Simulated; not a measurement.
# In: the effect of target pressure

Crystal: In.

```xyz
1
Lattice="-1.8825 1.8825 1.8825 1.8825 -1.8825 1.8825 1.8825 1.8825 -1.8825" Properties=species:S:1:pos:R:3 pbc="T T T"
In    0.0000    0.0000    0.0000
```

This isn't the form of In at room conditions, which is tetragonal.

Alike in all runs:

```yaml
Program: an electronic-structure code
Task: relaxation of cell and atoms
Functional: PBEsol
Potentials_or_basis: built-in PAW
Cutoff: "420 eV (not typed: the program's choice for these potentials)"
k_mesh: 10 × 10 × 10
Occupations: fermi-dirac, width 0.05 eV
Spin: no spin polarisation
```

Each run relaxes the cell or the atoms first.

```tsv
target pressure	relaxed volume (Å³/atom)
0 GPa	25.76
2 GPa	24.68
5 GPa	23.52
10 GPa	22.09
20 GPa	20.22
30 GPa	?
```

Question: What does the run with target pressure 30 GPa give?

Answer: Relaxed volume 18.95 Å³/atom.

Worked out: In Murnaghan's law V^(-B') rises as a straight line in P. The other rows fit best with B' = 4.7, V0 = 25.73 Å³/atom and B0 = 45 GPa, which gives 19.00 Å³/atom at 30 GPa, against the run's 18.95.

Caveats: the plane-wave basis is chosen anew once the cell has moved, so the energies of steps on either side of that aren't comparable; the PAW data sets come from PBE, with cores solved anew for the run's functional, which leaves a small shift of forces and pressure; the volume moved by over 15 % (some runs).

Cost: 6 timed runs behind this (PBEsol cell relaxation) needed 1.5 to 2.9 s of wall time each (median 2 s), on 2 threads of AMD EPYC 9R14 (Zen 4). Launch command: `dft run input.yaml --threads 2 --pin off --max-ram 5632MiB --backend cpu --events-out ev --progress --plain --runs-dir out`. The hosts were shared with other jobs. The program was a development build.
